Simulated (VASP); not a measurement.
# CdO (Monteponite) (Fm-3m) in VASP: notebook, part 2 of 3

VASP 6.6.1. The steps go on from the part before.

### 4 Relaxation of cell and atoms, RPBE

Input file INCAR:

```
PREC = Accurate ; ENCUT = 600
EDIFF = 1E-7 ; ISMEAR = -1
SIGMA = 0.05 ; LREAL = False
LASPH = True ; NELM = 100
ALGO = Normal ; ISIF = 3
LWAVE = False ; LCHARG = False
GGA = RP ; IBRION = 2
NSW = 40 ; EDIFFG = -0.02
```

Input file KPOINTS:

```
regular mesh
0
Gamma
  10 10 10
```

Input file POSCAR:

```
CdO
1.0
    0.0000000000      2.3495000000      2.3495000000
    2.3495000000      0.0000000000      2.3495000000
    2.3495000000      2.3495000000      0.0000000000
Cd O
1 1
Direct
    0.0000000000      0.0000000000      0.0000000000
    0.5000000000      0.5000000000      0.5000000000
```

Potentials or basis: VASP PAW PBE potentials, release 64 (Cd, O).

Command:

```bash
> cat potpaw_PBE.64/Cd/POTCAR potpaw_PBE.64/O/POTCAR > POTCAR
> mpirun -np 1 vasp_std > vasp.out
```

OUTCAR:

```text
PREC = Accurate
   ENCUT = 600
   EDIFF = 1E-7
   ISMEAR = -1
   LREAL = False
   LASPH = True
   NELM = 100
   ISIF = 3
   GGA = RP
   IBRION = 2
   NSW = 40
   EDIFFG = -0.02

 ion  position               nearest neighbor table
   1  0.000  0.000  0.000-   2 2.35   2 2.35   2 2.35   2 2.35   2 2.35   2 2.35
   2  0.500  0.500  0.500-   1 2.35   1 2.35   1 2.35   1 2.35   1 2.35   1 2.35

  LATTYP: Found a face centered cubic cell.
 ALAT       =     4.6990000000

  Lattice vectors:

 A1 = (   0.0000000000,   2.3495000000,   2.3495000000)
 A2 = (   2.3495000000,   0.0000000000,   2.3495000000)
 A3 = (   2.3495000000,   2.3495000000,   0.0000000000)

Analysis of symmetry for initial positions (statically):
=====================================================================
 Subroutine PRICEL returns:
 Original cell was already a primitive cell.

 Routine SETGRP: Setting up the symmetry group for a
 face centered cubic supercell.

 Subroutine GETGRP returns: Found 48 space group operations
 (whereof 48 operations were pure point group operations)
 out of a pool of 48 trial point group operations.

The static configuration has the point symmetry O_h .

Analysis of symmetry for dynamics (positions and initial velocities):
=====================================================================
 Subroutine PRICEL returns:
 Original cell was already a primitive cell.

 Routine SETGRP: Setting up the symmetry group for a
 face centered cubic supercell.

 Subroutine GETGRP returns: Found 48 space group operations
 (whereof 48 operations were pure point group operations)
 out of a pool of 48 trial point group operations.

The dynamic configuration has the point symmetry O_h .

 Subroutine INISYM returns: Found 48 space group operations
 (whereof 48 operations are pure point group operations),
 and found     1 'primitive' translations

----------------------------------------------------------------------------------------

                                     Primitive cell

  volume of cell :      25.9392

  direct lattice vectors                    reciprocal lattice vectors
     0.000000000  2.349500000  2.349500000    -0.212811236  0.212811236  0.212811236
     2.349500000  0.000000000  2.349500000     0.212811236 -0.212811236  0.212811236
     2.349500000  2.349500000  0.000000000     0.212811236  0.212811236 -0.212811236

  length of vectors
     3.322694765  3.322694765  3.322694765     0.368599874  0.368599874  0.368599874

  position of ions in fractional coordinates (direct lattice)
     0.000000000  0.000000000  0.000000000
     0.500000000  0.500000000  0.500000000

  ion indices of the primitive-cell ions
   primitive index   ion index
                 1           1
                 2           2

----------------------------------------------------------------------------------------

 KPOINTS: regular mesh

Automatic generation of k-mesh.
 Grid dimensions read from file:
 generate k-points for:   10   10   10

 Generating k-lattice:

  Cartesian coordinates                     Fractional coordinates (reciprocal lattice)
    -0.021281124  0.021281124  0.021281124     0.100000000  0.000000000  0.000000000
     0.021281124 -0.021281124  0.021281124     0.000000000  0.100000000  0.000000000
[... 52 lines left out ...]
   ISPIN  =      1    spin polarized calculation?
   LNONCOLLINEAR =      F non collinear calculations
   LSORBIT =      F    spin-orbit coupling
   LASPH  =      T    aspherical Exc in radial PAW
   ENCUT  =  600.0 eV  44.10 Ry    6.64 a.u.   6.64  6.64  6.64*2*pi/ulx,y,z
   NELM   =    100;   NELMIN=  2; NELMDL= -5     # of ELM steps
   EDIFF  = 0.1E-06   stopping-criterion for ELM
   LREAL  =      F    real-space projection
   EDIFFG = -.2E-01   stopping-criterion for IOM
   NSW    =     40    number of steps for IOM
   IBRION =      2    ionic relax: 0-MD 1-quasi-New 2-CG
   NFREE  =      1    steps in history (QN), initial steepest desc. (CG)
   ISIF   =      3    stress and relaxation
   ISYM   =      2    0-nonsym 1-usesym 2-fastsym
   POTIM  = 0.5000    time-step for ionic-motion
   TEBEG  =    0.0;   TEEND  =   0.0 temperature during run
   PSTRESS=    0.0 pullay stress
   NELECT =      18.0000    total number of electrons
   NUPDOWN=      -1.0000    fix difference up-down
   EMIN   =  10.00;   EMAX   =-10.00  energy-range for DOS
   EFERMI =   0.00;   METHOD = LEGACY
   ISMEAR =    -1;   SIGMA  =   0.05  broadening in eV -4-tet -1-fermi 0-gaus
   EFERMI_NEDOS =   21; number of points for ismear=-14 and -15
   IALGO  =     38    algorithm
   IMIX   =      4    mixing-type and parameters
     AMIX     =   0.40;   BMIX     =  1.00
     AMIX_MAG =   1.60;   BMIX_MAG =  1.00
  volume/ion in A,a.u.               =      12.97        87.52
  Fermi-wavevector in a.u.,A,eV,Ry     =   1.449373  2.738918 28.581522  2.100683
  Thomas-Fermi vector in A             =   2.567107
   LORBIT       =      0    0 simple, 1 ext, 2 COOP (PROOUT), +10 PAW based schemes
   GGA     = RP    functional components
   LHFCALC =     F    Hartree Fock is set to
   AEXX    =    0.0000 exact exchange contribution
   IVDW    =     0    specifies the selected vdW correction
   LEPSILON=     F    determine dielectric tensor
   LRPA    =     F    only Hartree local field effects (RPA)
 conjugate gradient relaxation of ions
 non-spin polarized calculation
  energy-cutoff  :      600.00
  volume of cell :       25.94
 maximum number of plane-waves:       893
   NGX = 13   NGY = 13   NGZ = 13

--------------------------------------- Ionic step        1  -------------------------------------------

 number of electron      18.0000002 magnetization

 Free energy of the ion-electron system (eV)
  ---------------------------------------------------
  ext. energy  EPLUGINS =         0.00000000
  ---------------------------------------------------
  free energy    TOTEN  =        -6.87193058 eV

  energy without entropy =       -6.87139207  energy(sigma->0) =       -6.87166132

------------------------ aborting loop because EDIFF is reached ----------------------------------------

  FORCE on cell =-STRESS in cart. coord.  units (eV):
  Direction    XX          YY          ZZ          XY          YZ          ZX
  --------------------------------------------------------------------------------------
  -------------------------------------------------------------------------------------
  Total        1.9225804      1.9225804      1.9225804      0.0000000      0.0000000      0.0000000
  in kB      118.7514027    118.7514027    118.7514027      0.0000000      0.0000000      0.0000000
  external PRESSURE =     118.7514027 kB  Pullay stress =       0.0000000 kB
[... 59 lines left out ...]
--------------------------------------- Ionic step        3  -------------------------------------------

 number of electron      18.0000000 magnetization

 Free energy of the ion-electron system (eV)
  ---------------------------------------------------
  ext. energy  EPLUGINS =         0.00000000
  ---------------------------------------------------
  free energy    TOTEN  =        -6.95180918 eV

  energy without entropy =       -6.95124417  energy(sigma->0) =       -6.95152668

 E-fermi :   1.6058     XC(G=0): -11.0049

 val. band max:        1.4283225557   @ k =   0.5000   0.0000   0.0000
 cond. band min:       1.9838090490   @ k =   0.1000   0.0000   0.0000
 fundamental gap:      0.5554864933
 Fermi energy:         1.6058358938

 k-point     1 :       0.0000    0.0000    0.0000
  band No.  band energies     occupation
      1     -15.4230      2.00000
      2      -5.1898      2.00000
      3      -5.1898      2.00000
      4      -5.1898      2.00000
      5      -4.9344      2.00000
      6      -4.9344      2.00000
      7       0.4147      2.00000
      8       0.4147      2.00000
      9       0.4147      2.00000
     10       0.9227      2.00000
     11      16.3703      0.00000
     12      17.9339      0.00000
     13      17.9339      0.00000
[... 354 lines left out ...]
  band No.  band energies     occupation
      1     -14.9440      2.00000
      2      -5.4607      2.00000
      3      -5.1513      2.00000
      4      -4.9314      2.00000
      5      -4.8076      2.00000
      6      -4.7138      2.00000
      7      -1.7177      2.00000
      8      -0.1253      2.00000
      9      -0.0410      2.00000
     10       5.5830      0.00000
     11       9.9266      0.00000
     12      12.0573      0.00000
     13      14.1532      0.00000

 [... further k-points ...]

------------------------ aborting loop because EDIFF is reached ----------------------------------------

  FORCE on cell =-STRESS in cart. coord.  units (eV):
  Direction    XX          YY          ZZ          XY          YZ          ZX
  --------------------------------------------------------------------------------------
  -------------------------------------------------------------------------------------
  Total        0.0007529      0.0007529      0.0007529      0.0000000     -0.0000000      0.0000000
  in kB        0.0426455      0.0426455      0.0426455      0.0000000     -0.0000000      0.0000000
  external PRESSURE =       0.0426455 kB  Pullay stress =       0.0000000 kB
[... 17 lines left out ...]
  FREE ENERGIE OF THE ION-ELECTRON SYSTEM (eV)
  ---------------------------------------------------
  free  energy   TOTEN  =        -6.9518091835 eV

  energy  without entropy=       -6.9512441714  energy(sigma->0) =       -6.95152668

 reached required accuracy - stopping structural energy minimisation
```

CONTCAR:

```text
CdO
   1.00000000000000
     0.0000000000000000    2.4183348477695246    2.4183348477695246
     2.4183348477695246    0.0000000000000000    2.4183348477695246
     2.4183348477695246    2.4183348477695246    0.0000000000000000
  Cd              O
     1     1
Direct
     0.0000000000000000    0.0000000000000000    0.0000000000000000
     0.5000000000000000    0.5000000000000000    0.5000000000000000

  0.00000000E+00  0.00000000E+00  0.00000000E+00
  0.00000000E+00  0.00000000E+00  0.00000000E+00
```

It took 1.9 min on 1 thread of Intel Xeon Platinum 8175M at 2.50GHz (Skylake/Cascade Lake), shared host; peak memory 0.17 GiB.

Results:

```
Free energy                            : -6.9518 eV
Relaxed volume                         : 14.14 Å³/atom
Relaxed cell                           : a = 3.420 Å, b = 3.420 Å, c = 3.420 Å, α = 60.00°, β = 60.00°, γ = 60.00°
Space group after relaxing (to 0.05 Å) : Fm-3m (No. 225)
Energy gained by relaxing              : 39.9 meV/atom
Ionic steps                            : 3
Pressure after relaxing                : 0.0 GPa
Band gap on the k mesh                 : none (metal or under the smearing width)
```

The path:
| step | energy change (eV) | largest force (eV/Å) | pressure (GPa) | volume (Å³) |
| --- | --- | --- | --- | --- |
| 1 | 0.0000 | 0.0000 | 11.88 | 25.94 |
| 2 | -0.0573 | 0.0000 | -4.83 | 29.72 |
| 3 | -0.0799 | 0.0000 | 0.00 | 28.29 |

Final structure:
```yaml
crystal:
  lattice:
    - [0.00000, 2.41833, 2.41833]
    - [2.41833, 0.00000, 2.41833]
    - [2.41833, 2.41833, 0.00000]
  atoms:
    - { symbol: Cd, position: [0.00000, 0.00000, 0.00000] }
    - { symbol: O, position: [0.50000, 0.50000, 0.50000] }
```

Caveat: the PAW data sets were made with another functional, which shifts forces and pressure a little; this crystal is a semiconductor, whose small gap the functional closes, so the metal is an error of the method. RPBE and its kin give volumes clearly too large for solids.

[end of part 2 of 3]
